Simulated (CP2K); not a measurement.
# BaFeO3 (Pm-3m) in CP2K: reference runs

How does BaFeO3 come out in PBEsol? The cell is run as given.

Program: CP2K 2026.2. These are calculated values, not measurements. Logs are shortened: lines on timing, memory, paths and dates and some standing lists are left out, and cuts for length are marked.

## (1) Starting point

Symmetry: Pm-3m, No. 221, cubic system. Conventional cell: a = 4.020 Å, b = 4.020 Å, c = 4.020 Å, α = 90.00°, β = 90.00°, γ = 90.00°. Around Ba (site symmetry m-3m) lie 12 O at 2.84 Å. Around Fe (site symmetry m-3m) lie 6 O at 2.01 Å. O (site symmetry 4/mmm) has 2 Fe at 2.01 Å as nearest neighbours.

## (2) Single point, PBEsol, collinear spin, ferromagnetic start

File bafeo3_scf.inp:

```
&GLOBAL
  PROJECT bafeo3_scf
  RUN_TYPE ENERGY_FORCE
  PRINT_LEVEL LOW
&END GLOBAL
&FORCE_EVAL
  METHOD QS
  STRESS_TENSOR ANALYTICAL
  &DFT
    BASIS_SET_FILE_NAME BASIS_MOLOPT_UZH
    POTENTIAL_FILE_NAME POTENTIAL_UZH
    UKS T
    MULTIPLICITY 5
    &MGRID
      CUTOFF 600
      REL_CUTOFF 60
      NGRIDS 5
    &END MGRID
    &QS
      METHOD GPW
      EPS_DEFAULT 1.0E-10
    &END QS
    &KPOINTS
      SCHEME MONKHORST-PACK 7 7 7
      GAMMA_CENTERED T
      SYMMETRY T
      SYMMETRY_BACKEND SPGLIB
    &END KPOINTS
    &SCF
      SCF_GUESS ATOMIC
      EPS_SCF 1.0E-6
      MAX_SCF 150
      ADDED_MOS 19 23
      CHOLESKY OFF
      EPS_EIGVAL 1.0E-7
      &DIAGONALIZATION ON
        ALGORITHM STANDARD
      &END DIAGONALIZATION
      &MIXING ON
        METHOD PULAY_MIXING
        ALPHA 0.4
        BETA 1.5
        NBUFFER 6
      &END MIXING
      &SMEAR ON
        METHOD FERMI_DIRAC
        ELECTRONIC_TEMPERATURE [K] 580.226
      &END SMEAR
    &END SCF
    &XC
      &XC_FUNCTIONAL
        &PBE
          PARAMETRIZATION PBESOL
        &END PBE
      &END XC_FUNCTIONAL
    &END XC
    &PRINT
      &KPOINTS ON
      &END KPOINTS
      &MULLIKEN ON
      &END MULLIKEN
      &MO ON
        ENERGIES T
        OCCUPATION_NUMBERS T
        &EACH
          QS_SCF 0
        &END EACH
        ADD_LAST NUMERIC
      &END MO
      &LOWDIN ON
      &END LOWDIN
      &HIRSHFELD ON
        SHAPE_FUNCTION DENSITY
      &END HIRSHFELD
    &END PRINT
  &END DFT
  &SUBSYS
    &CELL
      A 4.0200000000 0.0000000000 0.0000000000
      B 0.0000000000 4.0200000000 0.0000000000
      C 0.0000000000 0.0000000000 4.0200000000
      PERIODIC XYZ
    &END CELL
    &COORD
      SCALED
      Ba  0.0000000000 0.0000000000 0.0000000000
      Fe  0.5000000000 0.5000000000 0.5000000000
      O   0.5000000000 0.0000000000 0.5000000000
      O   0.0000000000 0.5000000000 0.5000000000
      O   0.5000000000 0.5000000000 0.0000000000
    &END COORD
    &KIND Ba
      BASIS_SET TZVP-MOLOPT-PBE-GTH-q10
      POTENTIAL GTH-PBE-q10
    &END KIND
    &KIND Fe
      BASIS_SET TZVP-MOLOPT-PBE-GTH-q16
      POTENTIAL GTH-PBE-q16
      MAGNETIZATION 3.0
    &END KIND
    &KIND O
      BASIS_SET TZVP-MOLOPT-PBE-GTH-q6
      POTENTIAL GTH-PBE-q6
    &END KIND
    &PRINT
      &ATOMIC_COORDINATES ON
      &END ATOMIC_COORDINATES
      &CELL ON
      &END CELL
    &END PRINT
  &END SUBSYS
  &PRINT
    &FORCES ON
    &END FORCES
    &STRESS_TENSOR ON
    &END STRESS_TENSOR
  &END PRINT
&END FORCE_EVAL
```

Potentials or basis: POTENTIAL_UZH Ba GTH-PBE-q10, Fe GTH-PBE-q16, O GTH-PBE-q6; TZVP-MOLOPT-PBE-GTH basis.

On the command line:

```
OMP_NUM_THREADS=1 mpirun -n 4 cp2k.psmp -i bafeo3_scf.inp -o bafeo3_scf.out
```

bafeo3_scf.out:

```text

 CP2K| version string:                                       CP2K version 2026.2
 CP2K| Input file name                                            bafeo3_scf.inp

 GLOBAL| Force Environment number                                              1
 GLOBAL| Basis set file name                                    BASIS_MOLOPT_UZH
 GLOBAL| Potential file name                                       POTENTIAL_UZH
 GLOBAL| MM Potential file name                                     MM_POTENTIAL
 GLOBAL| Coordinate file name                                      __STD_INPUT__
 GLOBAL| Method name                                                        CP2K
 GLOBAL| Project name                                                 bafeo3_scf
 GLOBAL| Run type                                                   ENERGY_FORCE
 GLOBAL| FFT library                                                       FFTW3
 GLOBAL| Diagonalization library                                       ScaLAPACK
 GLOBAL| Cholesky decomposition library                                ScaLAPACK
 GLOBAL| DGEMM library                                                      BLAS
 GLOBAL| Direct generalized diagonalization requested                          F
 GLOBAL| Matrix multiplication library                                 ScaLAPACK
 GLOBAL| Global print level                                                  LOW
 GLOBAL| Total number of message passing processes                             4
 GLOBAL| Number of threads for this process                                    1
 GLOBAL| CPU model name                                                  UNKNOWN

 CELL| Volume [angstrom^3]:                                            64.964808
 CELL| Vector a [angstrom]:       4.020     0.000     0.000   |a| =     4.020000
 CELL| Vector b [angstrom]:       0.000     4.020     0.000   |b| =     4.020000
 CELL| Vector c [angstrom]:       0.000     0.000     4.020   |c| =     4.020000
 CELL| Angle (b,c), alpha [degree]:                                    90.000000
 CELL| Angle (a,c), beta  [degree]:                                    90.000000
 CELL| Angle (a,b), gamma [degree]:                                    90.000000
 CELL| Numerically orthorhombic:                                             YES
 CELL| Periodicity                                                           XYZ

 CELL_REF| Volume [angstrom^3]:                                        64.964808
 CELL_REF| Vector a [angstrom     4.020     0.000     0.000   |a| =     4.020000
 CELL_REF| Vector b [angstrom     0.000     4.020     0.000   |b| =     4.020000
 CELL_REF| Vector c [angstrom     0.000     0.000     4.020   |c| =     4.020000
 CELL_REF| Angle (b,c), alpha [degree]:                                90.000000
 CELL_REF| Angle (a,c), beta  [degree]:                                90.000000
 CELL_REF| Angle (a,b), gamma [degree]:                                90.000000
 CELL_REF| Numerically orthorhombic:                                         YES
 CELL_REF| Periodicity                                                       XYZ

[... 8 lines left out ...]
 TOTAL NUMBERS AND MAXIMUM NUMBERS

  Total number of            - Atomic kinds:                                   3
                             - Atoms:                                          5
                             - Shell sets:                                     5
                             - Shells:                                        41
                             - Primitive Cartesian functions:                 27
                             - Cartesian basis functions:                    127
                             - Spherical basis functions:                    113

  Maximum angular momentum of- Orbital basis functions:                        3
                             - Local part of the GTH pseudopotential:          2
                             - Non-local part of the GTH pseudopotential:      3

 MODULE QUICKSTEP: ATOMIC COORDINATES IN ANGSTROM

   Atom Kind Element         X             Y             Z       Z(eff)     Mass
      1    1 Ba   56      0.000000      0.000000      0.000000  10.0000 137.3270
      2    2 Fe   26      2.010000      2.010000      2.010000  16.0000  55.8450
      3    3 O     8      2.010000      0.000000      2.010000   6.0000  15.9994
      4    3 O     8      0.000000      2.010000      2.010000   6.0000  15.9994
      5    3 O     8      2.010000      2.010000      0.000000   6.0000  15.9994

 SCF PARAMETERS         Density guess:                                    ATOMIC
                        --------------------------------------------------------
                        max_scf:                                             150
                        max_scf_history:                                       0
                        max_diis:                                              4
[... 5 lines left out ...]
                        --------------------------------------------------------
                        level_shift [a.u.]:                             0.000000
[... 68 lines left out ...]
     1 NoMix/Diag. 0.40E+00    6.1     1.13713063      -197.5058475065 -1.98E+02
     2 Pulay/Diag. 0.40E+00    6.2     0.24998818      -197.9430813259 -4.37E-01
     3 Pulay/Diag. 0.40E+00    5.9     0.06697366      -196.3330519557  1.61E+00
     4 Pulay/Diag. 0.40E+00    6.2     0.04129879      -197.2784075629 -9.45E-01
     5 Pulay/Diag. 0.40E+00    5.9     0.03061781      -196.4130709276  8.65E-01
     6 Pulay/Diag. 0.40E+00    6.2     0.01318130      -197.0258610343 -6.13E-01
     7 Pulay/Diag. 0.40E+00    5.9     0.00413213      -196.8551138104  1.71E-01
     8 Pulay/Diag. 0.40E+00    6.2     0.00095176      -196.9093373453 -5.42E-02
     9 Pulay/Diag. 0.40E+00    5.9     0.00105413      -196.9102326274 -8.95E-04
    10 Pulay/Diag. 0.40E+00    6.2     0.00045777      -196.9124806809 -2.25E-03
    11 Pulay/Diag. 0.40E+00    5.9     0.00007654      -196.9124943161 -1.36E-05
[... 80 lines left out ...]
    92 Pulay/Diag. 0.40E+00    5.8     0.00000229      -196.9122704930  1.31E-06
    93 Pulay/Diag. 0.40E+00    6.2     0.00000682      -196.9122709864 -4.93E-07
    94 Pulay/Diag. 0.40E+00    5.9     0.00000670      -196.9122723539 -1.37E-06
    95 Pulay/Diag. 0.40E+00    6.1     0.00001802      -196.9122717766  5.77E-07
    96 Pulay/Diag. 0.40E+00    5.9     0.00000721      -196.9122650059  6.77E-06
    97 Pulay/Diag. 0.40E+00    6.0     0.00000896      -196.9122714091 -6.40E-06
    98 Pulay/Diag. 0.40E+00    5.9     0.00000113      -196.9122717380 -3.29E-07
    99 Pulay/Diag. 0.40E+00    5.9     0.00000109      -196.9122718038 -6.59E-08
   100 Pulay/Diag. 0.40E+00    6.1     0.00000606      -196.9122712668  5.37E-07
   101 Pulay/Diag. 0.40E+00    5.8     0.00000078      -196.9122709505  3.16E-07

  *** SCF run converged in   101 steps ***

  Electronic density on regular grids:        -43.9999999991        0.0000000009
  Core density on regular grids:               43.9999999978       -0.0000000022
  Total charge density on r-space grids:       -0.0000000013
  Total charge density g-space grids:          -0.0000000013

  Overlap energy of the core charge distribution:               0.00000000000000
  Self energy of the core charge distribution:               -377.45452918667655
  Core Hamiltonian energy:                                    101.01815985843596
  Hartree energy:                                             106.61039657697756
  Exchange-correlation energy:                                -27.08614474648845
  Electronic entropic energy:                                  -0.00015345275079
  Fermi energy:                                                 0.28241347965870

  Total energy:                                              -196.91227095049933
  Total energy (extrapolated to T->0):                       -196.91219422412394

 MO| ALPHA EIGENVALUES AND OCCUPATION NUMBERS FOR K POINT 1
 MO|
 MO|  Index      Eigenvalue [a.u.]        Eigenvalue [eV]             Occupation
 MO|      1              -3.037686             -82.659636               1.000000
 MO|      2              -1.788884             -48.678004               1.000000
 MO|      3              -1.788884             -48.678004               1.000000
 MO|      4              -1.788883             -48.677990               1.000000
 MO|      5              -0.619150             -16.847928               1.000000
 MO|      6              -0.338833              -9.220122               1.000000
[... 476 lines left out ...]
 MO|     42               1.032710              28.101481               0.000000
 MO|     43               1.063206              28.931314               0.000000
 MO| Sum:                                                              19.999933
 MO| E(Fermi):            0.282413 a.u.          7.684862 eV

  Integrated spin density:                                          3.8889135442
  Integrated absolute spin density:                                 3.9511344132

 !-----------------------------------------------------------------------------!
                     Mulliken Population Analysis

 #  Atom  Element  Kind  Atomic population (alpha,beta) Net charge  Spin moment
       1     Ba       1         4.165777     4.115069     1.719155     0.050708
       2     Fe       2         9.031064     5.687209     1.281728     3.343855
       3     O        3         3.582539     3.417755    -1.000294     0.164784
       4     O        3         3.582539     3.417755    -1.000294     0.164784
       5     O        3         3.582539     3.417755    -1.000294     0.164784
 # Total charge and spin       23.944457    20.055543     0.000000     3.888914

 !-----------------------------------------------------------------------------!

 !-----------------------------------------------------------------------------!
                           Hirshfeld Charges

  #Atom  Element  Kind  Ref Charge     Population       Spin moment  Net charge
      1       Ba     1      10.000    4.920   4.836            0.083      0.244
      2       Fe     2      16.000    9.383   6.189            3.194      0.428
      3       O      3       6.000    3.214   3.010            0.204     -0.224
      4       O      3       6.000    3.214   3.010            0.204     -0.224
      5       O      3       6.000    3.214   3.010            0.204     -0.224

  Total Charge                                                           -0.000
 !-----------------------------------------------------------------------------!

 LOWDIN POPULATION ANALYSIS

 #  Atom  Element  Kind  Atomic population (alpha,beta) Net charge  Spin moment
       1     Ba       1         4.650192     4.598525     0.751283     0.051668
       2     Fe       2        10.231969     6.965956    -1.197925     3.266013
       3     O        3         2.976143     2.814049     0.209808     0.162094
       4     O        3         2.938877     2.656769     0.404354     0.282108
       5     O        3         3.147275     3.020244    -0.167519     0.127031
 # Total charge and spin       23.944457    20.055543     0.000000     3.888914

 ENERGY| Total FORCE_EVAL ( QS ) energy [hartree]           -196.912271426020851

 FORCES| Atomic forces [hartree/bohr]
 FORCES|   Atom     x               y               z               |f|
 FORCES|      1 -8.09288528E-08 -5.47104128E-08 -7.62647811E-08   1.23931535E-07
 FORCES|      2  6.01078726E-06  2.60219423E-06  1.19564216E-07   6.55097504E-06
 FORCES|      3 -4.30182813E-04  2.67210725E-04  5.33688039E-06   5.06445758E-04
 FORCES|      4  7.55851452E-04  3.37361513E-04 -2.62133465E-04   8.68238540E-04
 FORCES|      5  2.87802655E-05 -5.71987837E-04  5.43931427E-05   5.75288626E-04
 FORCES| Sum     3.60378763E-04  3.51318857E-05 -2.02360142E-04
 FORCES| Total atomic force                                       4.14797215E-04

 STRESS| Analytical stress tensor [bar]
 STRESS|                        x                   y                   z
 STRESS|      x       -1.00531318757E+05   2.36929533570E-03   2.39988086710E-03
 STRESS|      y        2.36929533570E-03  -1.00531287950E+05   2.37881570274E-03
 STRESS|      z        2.39988086710E-03   2.37881570274E-03  -1.00531285491E+05
 STRESS| 1/3 Trace                                            -1.00531297399E+05
 STRESS| Determinant                                          -1.01602375503E+15

 STRESS| Eigenvectors and eigenvalues of the analytical stress tensor [bar]
 STRESS|                        1                   2                   3
 STRESS| Eigenvalues  -1.00531319085E+05  -1.00531289379E+05  -1.00531283734E+05
 STRESS|      x           0.995305969736      0.024696967675      0.093573962171
 STRESS|      y          -0.070690655349      0.845891192858      0.528650093248
 STRESS|      z          -0.066097336217     -0.532783398421      0.843666398829
```

Run time: 10 min. Hardware: 4 MPI ranks of Arm Neoverse V1, shared host.

What came out:

```yaml
Free_energy: -5358.2554 eV
Pressure: -10.1 GPa
Net_moment: 3.89 μB per cell
Absolute_moment: 3.95 μB per cell
Site_moments: Ba +0.05; Fe +3.34; O +0.16 μB
Mulliken_charges: Ba +1.72; Fe +1.28; O -1.00 e
Hirshfeld_charges: Ba +0.24; Fe +0.43; O -0.22 e
```

Caveat: Mulliken charges move with the basis; the potentials were made for another functional, which shifts forces and pressure; the basis of atomic orbitals isn't converged, which shifts pressures, moduli and gaps; a cell with one magnetic atom can't hold antiferromagnetic order, which such compounds often take. The run has no spin-orbit coupling, so splittings on Ba are missing.
